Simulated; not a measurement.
**RbMgPO4: Electric field gradients**

The cell is a Materials Project structure (computed, not necessarily an observed phase), atoms as given.

Space group Pnma (No. 62); a = 8.9202, b = 5.5167, c = 9.9271 Å.

| site | Wyckoff | site symmetry | x | y | z |
| --- | --- | --- | --- | --- | --- |
| Rb | 4c | .m. | 0.0011 | 0.2500 | 0.3189 |
| Mg | 4c | .m. | 0.3253 | 0.2500 | 0.5815 |
| P | 4c | .m. | 0.2874 | 0.7500 | 0.4149 |
| O13 | 4c | .m. | 0.2235 | 0.7500 | 0.2704 |
| O17 | 4c | .m. | 0.4599 | 0.7500 | 0.4115 |
| O21 | 8d | 1 | 0.2286 | 0.9784 | 0.4903 |

One atom of each set is listed.

Method: Kohn–Sham DFT, r2SCAN, plane waves and PAW, scalar-relativistic, 500 eV cutoff, Γ-centred 3×5×3 k-points, Fermi–Dirac smearing 0.02 eV.

V_zz is the principal component of the electric field gradient with the largest magnitude, η = (V_xx − V_yy)/V_zz and C_Q = eQV_zz/h.

⁸⁵Rb: I = 5/2, Q = 276.0 mb; 25Mg: I = 5/2, Q = 199.4 mb; 17O: I = 5/2, Q = -25.58 mb. Quadrupole moments are those of Pyykkö's year-2017 table.

Problem. Which values are expected at the nuclei?

Solution. 

```csv
site,atoms,first shell,V_zz (10²¹ V/m²),η,C_Q (MHz)
Rb,4,4 O at 3.04–3.06 Å; also 2 O at 3.43 Å,1.06,0.06,7.11
Mg,4,4 O at 1.92–1.95 Å,-0.92,0.24,-4.44
P,4,4 O at 1.54–1.56 Å,-0.22,0.14,–
O13,4,"1 P at 1.54 Å, 1 Mg at 1.92 Å, angle 171°",9.25,0.09,-5.72
O17,4,"1 P at 1.54 Å, 1 Mg at 1.92 Å, angle 177°",9.30,0.06,-5.75
O21,8,"1 P at 1.56 Å, 1 Mg at 1.95 Å, angle 134°; also 2 Rb at 3.04–3.06 Å",8.91,0.10,-5.51
```

At O13 and O21 V_zz points along the shorter of its two bonds, to P (within 3°) in each case. At O17 V_zz points along the line of its two bonds (within 1°).

P has no stable isotope with a ground-state quadrupole moment in the table, so no C_Q is given.

The largest force is 0.5 eV/Å, so the atoms aren't at the calculated equilibrium and relaxing them would move these values. Without spin–orbit coupling (the program notes it for Rb) the gradients can shift by some per cent, and by up to a factor of two, as the program warns.

Cost: the run behind this (28 atoms in its input) needed 3.2 min of wall time on one thread of Arm Neoverse V2. The command was `dft run input.yaml --threads 1 --pin off --max-ram 2560MiB --backend cpu --events-out ev --progress --plain --runs-dir out`. The host was shared with other jobs. The program was a development build.
